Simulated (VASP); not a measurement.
# CsI (Fm-3m) in VASP: a series of runs

One crystal, CsI, is run at these levels: PBEsol; tasks: single point.

Program: VASP 6.6.1. These are calculated values, not measurements. Logs are shortened: lines on timing, memory, paths and dates and some standing lists are left out, and cuts for length are marked.

### 1 Starting point

Symmetry: Fm-3m, No. 225, cubic system. Conventional cell: a = 7.810 Å, b = 7.810 Å, c = 7.810 Å, α = 90.00°, β = 90.00°, γ = 90.00°. Cs (site symmetry m-3m) is surrounded by 6 I at 3.91 Å. Around I (site symmetry m-3m) lie 6 Cs at 3.91 Å.

The cell comes from a database or a generator and needn't be the stable form of this composition.

### 2 Single point, PBEsol

INCAR reads:

```
PREC     = Accurate       # precision mode
ENCUT    = 220            # plane-wave cutoff, eV
EDIFF    = 1E-6           # SCF threshold, eV
ISMEAR   = 0              # smearing method
SIGMA    = 0.05           # smearing width, eV
LREAL    = F              # projectors in reciprocal space
LASPH    = T              # aspherical terms in the spheres
NELM     = 100            # most SCF steps
ALGO     = Normal         # electronic algorithm
ISIF     = 2              # what is computed and relaxed
LWAVE    = F              # write WAVECAR
LCHARG   = F              # write CHGCAR
GGA      = PS             # functional
ADDGRID  = F
```

KPOINTS reads:

```
regular mesh
0
Gamma
  7 7 7
```

POSCAR reads:

```
CsI
1.0
    0.0000000000      3.9050812520      3.9050812520
    3.9050812520      0.0000000000      3.9050812520
    3.9050812520      3.9050812520      0.0000000000
Cs I
1 1
Direct
    0.0068730000      0.0052240000      0.0037130000
    0.4739350000      0.5114000000      0.5078310000
```

Potentials or basis: VASP PAW PBE potentials, release 64 (Cs_sv, I).

The run is started by

```
> cat potpaw_PBE.64/Cs_sv/POTCAR potpaw_PBE.64/I/POTCAR > POTCAR
> mpirun -np 1 vasp_std > vasp.out
```

OUTCAR:

```text
PREC = Accurate
   ENCUT = 220
   EDIFF = 1E-6
   ISMEAR = 0
   LREAL = F
   LASPH = T
   NELM = 100
   ISIF = 2
   GGA = PS

 Found    172 irreducible k-points:

 Following reciprocal coordinates:
            Coordinates               Weight
  0.000000  0.000000  0.000000      1.000000
  0.142857  0.000000  0.000000      2.000000
  0.000000  0.142857  0.000000      2.000000
  0.000000  0.000000  0.142857      2.000000
  0.142857  0.142857  0.142857      2.000000
  0.285714  0.000000  0.000000      2.000000
   k-points           NKPTS =    172   k-points in BZ     NKDIM =    172   number of bands    NBANDS=     12
   number of dos      NEDOS =    301   number of ions     NIONS =      2
   total plane-waves  NPLWV =  21952
   dimension x,y,z NGX =    28 NGY =   28 NGZ =   28
   dimension x,y,z NGXF=    56 NGYF=   56 NGZF=   56
   ions per type =               1   1
   NGX,Y,Z   is equivalent  to a cutoff of   8.43,  8.43,  8.43 a.u.
   NGXF,Y,Z  is equivalent  to a cutoff of  16.86, 16.86, 16.86 a.u.
 SYSTEM =  unknown system
   PREC   = accura    normal or accurate (medium, high low for compatibility)
   ISTART =      0    job   : 0-new  1-cont  2-samecut
   ICHARG =      2    charge: 1-file 2-atom 10-const
   ISPIN  =      1    spin polarized calculation?
   LNONCOLLINEAR =      F non collinear calculations
   LSORBIT =      F    spin-orbit coupling
   LASPH  =      T    aspherical Exc in radial PAW
   ENCUT  =  220.0 eV  16.17 Ry    4.02 a.u.   6.68  6.68  6.68*2*pi/ulx,y,z
   NELM   =    100;   NELMIN=  2; NELMDL= -5     # of ELM steps
   EDIFF  = 0.1E-05   stopping-criterion for ELM
   LREAL  =      F    real-space projection
   EDIFFG = 0.1E-04   stopping-criterion for IOM
   NSW    =      0    number of steps for IOM
   IBRION =     -1    ionic relax: 0-MD 1-quasi-New 2-CG
   NFREE  =      0    steps in history (QN), initial steepest desc. (CG)
   ISIF   =      2    stress and relaxation
   ISYM   =      2    0-nonsym 1-usesym 2-fastsym
   POTIM  = 0.5000    time-step for ionic-motion
   TEBEG  =    0.0;   TEEND  =   0.0 temperature during run
   PSTRESS=    0.0 pullay stress
   NELECT =      16.0000    total number of electrons
   NUPDOWN=      -1.0000    fix difference up-down
   EMIN   =  10.00;   EMAX   =-10.00  energy-range for DOS
   EFERMI =   0.00;   METHOD = LEGACY
   ISMEAR =     0;   SIGMA  =   0.05  broadening in eV -4-tet -1-fermi 0-gaus
   EFERMI_NEDOS =   21; number of points for ismear=-14 and -15
   IALGO  =     38    algorithm
   IMIX   =      4    mixing-type and parameters
     AMIX     =   0.40;   BMIX     =  1.00
     AMIX_MAG =   1.60;   BMIX_MAG =  1.00
  volume/ion in A,a.u.               =      59.55       401.87
  Fermi-wavevector in a.u.,A,eV,Ry     =   0.838445  1.584432  9.564767  0.702991
  Thomas-Fermi vector in A             =   1.952501
   LORBIT       =      0    0 simple, 1 ext, 2 COOP (PROOUT), +10 PAW based schemes
   GGA     = PS    functional components
   LHFCALC =     F    Hartree Fock is set to
   AEXX    =    0.0000 exact exchange contribution
   IVDW    =     0    specifies the selected vdW correction
   LEPSILON=     F    determine dielectric tensor
   LRPA    =     F    only Hartree local field effects (RPA)
 non-spin polarized calculation
 Gauss-broadening in eV      SIGMA  =   0.05
  energy-cutoff  :      220.00
  volume of cell :      119.10
 maximum number of plane-waves:       905
   NGX = 13   NGY = 13   NGZ = 13

 number of electron      15.9999997 magnetization

 Free energy of the ion-electron system (eV)
  ---------------------------------------------------
  ext. energy  EPLUGINS =         0.00000000
  ---------------------------------------------------
  free energy    TOTEN  =        -5.74669353 eV

  energy without entropy =       -5.74669353  energy(sigma->0) =       -5.74669353

 E-fermi :  -0.6231     XC(G=0):  -6.8718

 val. band max:       -0.8570042429   @ k =   0.0000   0.0000   0.0000
 cond. band min:       2.9268574545   @ k =   0.0000   0.0000   0.0000
 fundamental gap:      3.7838616974
 Fermi energy:        -0.6230568034

 k-point     1 :       0.0000    0.0000    0.0000
  band No.  band energies     occupation
      1     -20.7869      2.00000
      2     -11.0717      2.00000
      3      -7.5731      2.00000
      4      -7.5709      2.00000
      5      -7.5693      2.00000
      6      -0.8582      2.00000
      7      -0.8572      2.00000
      8      -0.8570      2.00000
      9       2.9269      0.00000
     10       4.7628      0.00000
     11       4.7760      0.00000
     12       4.7940      0.00000

 k-point     2 :       0.1429    0.0000    0.0000
  band No.  band energies     occupation
      1     -20.7856      2.00000
      2     -11.0787      2.00000
      3      -7.5739      2.00000
      4      -7.5724      2.00000
      5      -7.5616      2.00000
      6      -1.0414      2.00000
      7      -0.9252      2.00000
      8      -0.9250      2.00000
      9       3.3255      0.00000
     10       4.7542      0.00000
     11       4.9520      0.00000
     12       4.9618      0.00000

 k-point     3 :       0.0000    0.1429    0.0000
  band No.  band energies     occupation
      1     -20.7856      2.00000
      2     -11.0792      2.00000
      3      -7.5763      2.00000
      4      -7.5722      2.00000
      5      -7.5591      2.00000
      6      -1.0435      2.00000
      7      -0.9244      2.00000
      8      -0.9198      2.00000
      9       3.3266      0.00000
     10       4.7168      0.00000
     11       4.9488      0.00000
     12       4.9683      0.00000

 k-point     4 :       0.0000    0.0000    0.1429
  band No.  band energies     occupation
      1     -20.7856      2.00000
      2     -11.0792      2.00000
      3      -7.5764      2.00000
      4      -7.5722      2.00000
      5      -7.5590      2.00000
      6      -1.0435      2.00000
      7      -0.9244      2.00000
      8      -0.9197      2.00000
      9       3.3266      0.00000
     10       4.7161      0.00000
     11       4.9489      0.00000
     12       4.9683      0.00000

 k-point     5 :       0.1429    0.1429    0.1429
  band No.  band energies     occupation
      1     -20.7856      2.00000
      2     -11.0789      2.00000
      3      -7.5741      2.00000
      4      -7.5737      2.00000
      5      -7.5600      2.00000
      6      -1.0426      2.00000
      7      -0.9244      2.00000
      8      -0.9224      2.00000
      9       3.3261      0.00000
     10       4.7337      0.00000
     11       4.9469      0.00000
     12       4.9686      0.00000

 k-point     6 :       0.2857    0.0000    0.0000
  band No.  band energies     occupation
      1     -20.7823      2.00000
      2     -11.0944      2.00000
      3      -7.5754      2.00000
      4      -7.5738      2.00000
      5      -7.5459      2.00000
      6      -1.3816      2.00000
      7      -1.0677      2.00000
      8      -1.0673      2.00000
      9       4.1943      0.00000
     10       4.8941      0.00000
     11       5.4916      0.00000
     12       5.4965      0.00000

 [... further k-points ...]

------------------------ aborting loop because EDIFF is reached ----------------------------------------

  FORCE on cell =-STRESS in cart. coord.  units (eV):
  Direction    XX          YY          ZZ          XY          YZ          ZX
  --------------------------------------------------------------------------------------
  -------------------------------------------------------------------------------------
  Total       -0.4576034     -0.3903785     -0.4011759      0.0051907     -0.0129347      0.0046635
  in kB       -6.1557305     -5.2514137     -5.3966614      0.0698252     -0.1739988      0.0627333
  external PRESSURE =      -5.6012685 kB  Pullay stress =       0.0000000 kB

 VOLUME and BASIS-vectors are now :
 -----------------------------------------------------------------------------
  energy-cutoff  :      220.00
  volume of cell :      119.10
      direct lattice vectors                 reciprocal lattice vectors
     0.000000000  3.905081252  3.905081252    -0.128038309  0.128038309  0.128038309
     3.905081252  0.000000000  3.905081252     0.128038309 -0.128038309  0.128038309
     3.905081252  3.905081252  0.000000000     0.128038309  0.128038309 -0.128038309

 POSITION                                       TOTAL-FORCE (eV/Angst)
 -----------------------------------------------------------------------------------
      0.03490      0.04134      0.04724         0.025010     -0.073568     -0.068006
      3.98018      3.83388      3.84781        -0.025010      0.073568      0.068006
 -----------------------------------------------------------------------------------
    total drift:                                0.000151     -0.000207     -0.000187

  FREE ENERGIE OF THE ION-ELECTRON SYSTEM (eV)
  ---------------------------------------------------
  free  energy   TOTEN  =        -5.7466935344 eV

  energy  without entropy=       -5.7466935344  energy(sigma->0) =       -5.74669353
```

It took 26 s on 1 thread of Intel Xeon 6975P-C (Granite Rapids), shared host; peak memory 0.21 GiB.

The run converged, but some of its settings lie outside the range that counts as converged, so its numbers aren't taken as properties of the crystal.

Results:

| Quantity | Value |
| --- | --- |
| Free energy | -5.7467 eV |
| Largest force | 0.103 eV/Å |
| Band gap on the k mesh | 3.78 eV, direct |

Caveat: the cutoff is under 1.25 times the usual one of these potentials, so pressure, stress and relaxed cells hold a basis-set (Pulay) error; the PAW data sets were made with another functional, which shifts forces and pressure a little; spin-orbit coupling is left out, which moves the levels of the heavy elements; an odd mesh through Γ misses points on the zone boundary, where band edges often lie.

### 3 Single point, PBEsol

Edit INCAR of step 2 so:

```diff
@@ -1,3 +1,3 @@
 PREC     = Accurate       # precision mode
-ENCUT    = 220            # plane-wave cutoff, eV
+ENCUT    = 340            # plane-wave cutoff, eV
 EDIFF    = 1E-6           # SCF threshold, eV
```

KPOINTS reads:

```
regular mesh
0
Gamma
  6 6 6
```

POSCAR reads:

```
CsI
1.0
    0.0000000000      3.9050812520      3.9050812520
    3.9050812520      0.0000000000      3.9050812520
    3.9050812520      3.9050812520      0.0000000000
Cs I
1 1
Direct
    0.0000000000      0.0000000000      0.0000000000
    0.5000000000      0.5000000000      0.5000000000
```

Potentials or basis: VASP PAW PBE potentials, release 64 (Cs_sv, I).

The run is started by

```
> cat potpaw_PBE.64/Cs_sv/POTCAR potpaw_PBE.64/I/POTCAR > POTCAR
> mpirun -np 1 vasp_std > vasp.out
```

OUTCAR:

```text
PREC = Accurate
   ENCUT = 340
   EDIFF = 1E-6
   ISMEAR = 0
   LREAL = F
   LASPH = T
   NELM = 100
   ISIF = 2
   GGA = PS

 Found     16 irreducible k-points:

 Following reciprocal coordinates:
            Coordinates               Weight
  0.000000  0.000000  0.000000      1.000000
  0.166667  0.000000  0.000000      8.000000
  0.333333  0.000000  0.000000      8.000000
  0.500000  0.000000  0.000000      4.000000
  0.166667  0.166667  0.000000      6.000000
  0.333333  0.166667  0.000000     24.000000
[... 158 lines left out ...]
      7      -1.0332      2.00000
      8      -0.9885      2.00000
      9       4.2005      0.00000
     10       4.3609      0.00000
     11       5.9167      0.00000
     12       5.9457      0.00000

 [... further k-points ...]
[... 5 lines left out ...]
  --------------------------------------------------------------------------------------
  -------------------------------------------------------------------------------------
  Total       -0.4137739     -0.4137739     -0.4137739      0.0000000      0.0000000     -0.0000000
  in kB       -5.5661319     -5.5661319     -5.5661319      0.0000000      0.0000000     -0.0000000
  external PRESSURE =      -5.5661319 kB  Pullay stress =       0.0000000 kB

 VOLUME and BASIS-vectors are now :
 -----------------------------------------------------------------------------
  energy-cutoff  :      340.00
  volume of cell :      119.10
      direct lattice vectors                 reciprocal lattice vectors
     0.000000000  3.905081252  3.905081252    -0.128038309  0.128038309  0.128038309
     3.905081252  0.000000000  3.905081252     0.128038309 -0.128038309  0.128038309
     3.905081252  3.905081252  0.000000000     0.128038309  0.128038309 -0.128038309

 POSITION                                       TOTAL-FORCE (eV/Angst)
 -----------------------------------------------------------------------------------
      0.00000      0.00000      0.00000         0.000000      0.000000     -0.000000
      3.90508      3.90508      3.90508        -0.000000     -0.000000      0.000000
 -----------------------------------------------------------------------------------
    total drift:                                0.000000      0.000000      0.000000

  FREE ENERGIE OF THE ION-ELECTRON SYSTEM (eV)
  ---------------------------------------------------
  free  energy   TOTEN  =        -5.7549081022 eV

  energy  without entropy=       -5.7549081022  energy(sigma->0) =       -5.75490810
```

stdout:

```text
POSCAR found type information on POSCAR CsI
 POSCAR found :  2 types and       2 ions
 scaLAPACK will be used
 -----------------------------------------------------------------------------
|                                                                             |
|                                                                             |
|     You enforced a specific xc type in the INCAR file but a different       |
|     I HOPE YOU KNOW WHAT YOU ARE DOING!                                     |
|                                                                             |
 -----------------------------------------------------------------------------

 LDA part: xc-table for (Slater+PW92), standard interpolation
 POSCAR, INCAR and KPOINTS ok, starting setup
 FFT: planning ... GRIDC
 FFT: planning ... GRID_SOFT
 FFT: planning ... GRID
 WAVECAR not read
 entering main loop
```

It took 6.6 s on 1 thread of Intel Xeon 6975P-C (Granite Rapids), shared host; peak memory 0.2 GiB.

The run converged, but some of its settings lie outside the range that counts as converged, so its numbers aren't taken as properties of the crystal.

What came out:

```yaml
Free_energy: -5.7549 eV
Pressure: -0.6 GPa
Band_gap_on_the_k_mesh: 3.78 eV, direct
```

Caveat: the PAW data sets were made with another functional, which shifts forces and pressure a little; spin-orbit coupling is left out, which moves the levels of the heavy elements.

### 4 Single point, PBEsol

INCAR is that of step 3.

KPOINTS is that of step 3.

POSCAR reads:

```
CsI
1.0
    0.0000000000      3.9050812520      3.9050812520
    3.9050812520      0.0000000000      3.9050812520
    3.9050812520      3.9050812520      0.0000000000
Cs I
1 1
Direct
    0.0068730000      0.0052240000      0.0037130000
    0.4739350000      0.5114000000      0.5078310000
```

The run is started by

```
> cat potpaw_PBE.64/Cs_sv/POTCAR potpaw_PBE.64/I/POTCAR > POTCAR
> mpirun -np 1 vasp_std > vasp.out
```

Run time: 30 s. Hardware: 1 thread of Intel Xeon 6975P-C (Granite Rapids), shared host; peak memory 0.25 GiB.

The run converged, but some of its settings lie outside the range that counts as converged, so its numbers aren't taken as properties of the crystal.

Results:

```
Free energy            : -5.7468 eV
Pressure               : -0.5 GPa
Largest force          : 0.103 eV/Å
Band gap on the k mesh : 3.78 eV, direct
```

Caveat: the PAW data sets were made with another functional, which shifts forces and pressure a little; spin-orbit coupling is left out, which moves the levels of the heavy elements.

### 5 Single point, PBEsol

Edit INCAR of step 4 so:

```diff
@@ -1,3 +1,3 @@
 PREC     = Accurate       # precision mode
-ENCUT    = 340            # plane-wave cutoff, eV
+ENCUT    = 400            # plane-wave cutoff, eV
 EDIFF    = 1E-6           # SCF threshold, eV
```

KPOINTS is that of step 4.

POSCAR reads:

```
CsI
1.0
    0.0000000000      3.9050812520      3.9050812520
    3.9050812520      0.0000000000      3.9050812520
    3.9050812520      3.9050812520      0.0000000000
Cs I
1 1
Direct
    0.0000000000      0.0000000000      0.0000000000
    0.5000000000      0.5000000000      0.5000000000
```

The run is started by

```
> cat potpaw_PBE.64/Cs_sv/POTCAR potpaw_PBE.64/I/POTCAR > POTCAR
> mpirun -np 1 vasp_std > vasp.out
```

Wall time 7 s (1 thread of Intel Xeon 6975P-C (Granite Rapids), shared host); peak memory 0.2 GiB.

The run converged, but some of its settings lie outside the range that counts as converged, so its numbers aren't taken as properties of the crystal.

What came out:

* Free energy: -5.7550 eV
* Pressure: -0.5 GPa
* Band gap on the k mesh: 3.78 eV, direct

Caveat: the PAW data sets were made with another functional, which shifts forces and pressure a little; spin-orbit coupling is left out, which moves the levels of the heavy elements.
